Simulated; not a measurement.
Runs of the program on NiSe (Sederholmite). Symmetry: P6_3/mmc, No. 194, hexagonal system. Conventional cell: a = 3.661 Å, b = 3.661 Å, c = 5.356 Å, α = 90.00°, β = 90.00°, γ = 120.00°. Se (site symmetry -6m2) is surrounded by 6 Ni at 2.50 Å. Around Ni (site symmetry -3m) lie 6 Se at 2.50 Å and 2 Ni at 2.68 Å.

```csv
task,level,cell,k mesh,cutoff (eV),smearing,points for each segment of the path,mesh quality,gap on the mesh (eV),pressure (GPa),moment (μB),relaxed volume (Å³/atom)
single point,PBE,as given,8 × 8 × 5,420,gaussian 0.024 eV,-,not flagged,none,-0.2,0.00,-
single point,PBE,as given,8 × 8 × 5,420,gaussian 0.028 eV,-,not flagged,none,-0.2,0.00,-
band structure,r2SCAN50,as given,4 × 4 × 3,500,fermi-dirac 0.05 eV,4,coarse,3.93,(a),(b),-
single point,PBE,as given,8 × 8 × 5,420,gaussian 0.023 eV,-,not flagged,none,-0.2,0.00,-
single point,PBE,as given,8 × 8 × 5,420,gaussian 0.025 eV,-,not flagged,none,-0.2,0.00,-
relaxation of cell and atoms,PBE+D4,relaxed,8 × 8 × 5,420,fermi-dirac 0.05 eV,-,not flagged,none,0.0,0.00,15.03
single point,PBE,as given,8 × 8 × 5,420,gaussian 0.027 eV,-,not flagged,none,-0.2,0.00,-
relaxation of cell and atoms,PBE+D3(BJ),relaxed,8 × 8 × 5,420,fermi-dirac 0.05 eV,-,not flagged,-,0.0,0.00,14.98
single point,PBE,as given,8 × 8 × 5,420,gaussian 0.026 eV,-,not flagged,none,-0.2,0.00,-
```

Alike in all rows: potentials or basis built-in PAW; spin collinear, ferromagnetic start.

Problem. Fill in the values left out.

Solution. (a) 16.6; (b) 4.00.

Caveats: some runs use coarse meshes; the starting moments weren't kept (some runs); the plane-wave basis is chosen anew once the cell has moved, so the energies of steps on either side of that aren't comparable (some runs); the magnetic or orbital state may not be the lowest (some runs); so large a pressure means that the cell lies far from this level's equilibrium, or that cutoff or potentials fall short (some runs); the PAW data sets come from PBE, with cores solved anew for the run's functional, which leaves a small shift of forces and pressure (some runs); the thresholds are loose for stress (some runs); pairwise dispersion overbinds metals, which lowers pressure and volume (some runs).

A k mesh can miss the band edges, and the runs leave out spin-orbit coupling on Se.

A gap of «none» marks a metal or a gap under the smearing width.

Wall-clock times with 4 atoms in the input: PBE single point (6 runs), 7.5 to 8.4 s each; PBE+D3(BJ) cell relaxation, 29 s; PBE+D4 cell relaxation, 31 s; r2SCAN50 band structure, 4.9 min. They ran on 2 threads of AMD EPYC 9R45 (Zen 5) or Intel Xeon Platinum 8175M (Skylake/Cascade Lake). Launch command: `dft run input.yaml --threads 2 --pin off --max-ram 5632MiB --backend cpu --events-out ev --progress --plain --runs-dir out`. This isn't a like-for-like benchmark. The hosts were shared, and the program was a development build.
